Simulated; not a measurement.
Clean, relaxed (001) surface of ZrS2, space group P-3m1 (No. 164) (top face towards +c; atoms held fixed, by place in the list: 1, 2, 3):

```yaml
crystal:
  lattice:
    - [3.63502, 0.00000, 0.00000]
    - [-1.81751, 3.14802, 0.00000]
    - [0.00000, 0.00000, 25.64415]
  atoms:
    - { symbol: S, position: [0.66667, 0.33333, 0.33146] }
    - { symbol: Zr, position: [0.00000, 0.00000, 0.38842] }
    - { symbol: S, position: [0.33333, 0.66667, 0.44538] }
    - { symbol: S, position: [0.66667, 0.33333, 0.55602] }
    - { symbol: Zr, position: [0.00000, 0.00000, 0.61304] }
    - { symbol: S, position: [0.33333, 0.66667, 0.67024] }
```

Theory: DFT PBE+D3(BJ), scalar-relativistic, plane waves, PAW. Settings: cutoff 420 eV, Γ-centred mesh 9×9×1 on the computed 6-atom cell, Gaussian smearing of 0.05 eV; no spin polarisation. A dipole correction removes the field between periodic images along c.

With the adsorbate the run is spin-polarised, so any moments that the slab's own atoms take up count into E_ads.

The adsorption energy is E(slab + adsorbate) − E(slab) − E(free adsorbate, spin-polarised where open-shell). With the adsorbate the cell is lengthened along c to keep the vacuum.

**Question.** F (atom) is put at the top (S) at (0.33, 0.67) site, one adsorbate per 11.4 Å². What structure does it relax to?

**Answer.** E_ads = -1.87 eV. Contacts: F–S 1.68 Å.

```
CELL_PARAMETERS angstrom
3.63502 0.00000 0.00000
-1.81751 3.14802 0.00000
0.00000 0.00000 27.64415
ATOMIC_POSITIONS crystal
S 0.66667 0.33333 0.30748
Zr 0.00000 0.00000 0.36032
S 0.33333 0.66667 0.41316
S 0.66667 0.33333 0.51318
Zr 0.00000 0.00000 0.56527
S 0.33333 0.66667 0.61904
F 0.33333 0.66667 0.67983
```

Each end is the local minimum or symmetric point that its start leads to.

Wall times, where recorded: PBE+D3(BJ) cell relaxation (3 atoms), 31 s on one thread; PBE+D3(BJ) single point, 1.7 min on 4 threads; PBE+D3(BJ) relaxation (4 runs, 6 to 7 atoms), 48 s to 5.8 min each on one thread. They ran on various AMD EPYC and Intel Xeon processors (where recorded). Launch command of the longest: `dft run input.yaml --threads 1 --pin off --max-ram 2560MiB --backend cpu --events-out ev --progress --plain --runs-dir out`. This isn't a like-for-like benchmark. Some hosts were shared, so the times are rough. The program was a development build.
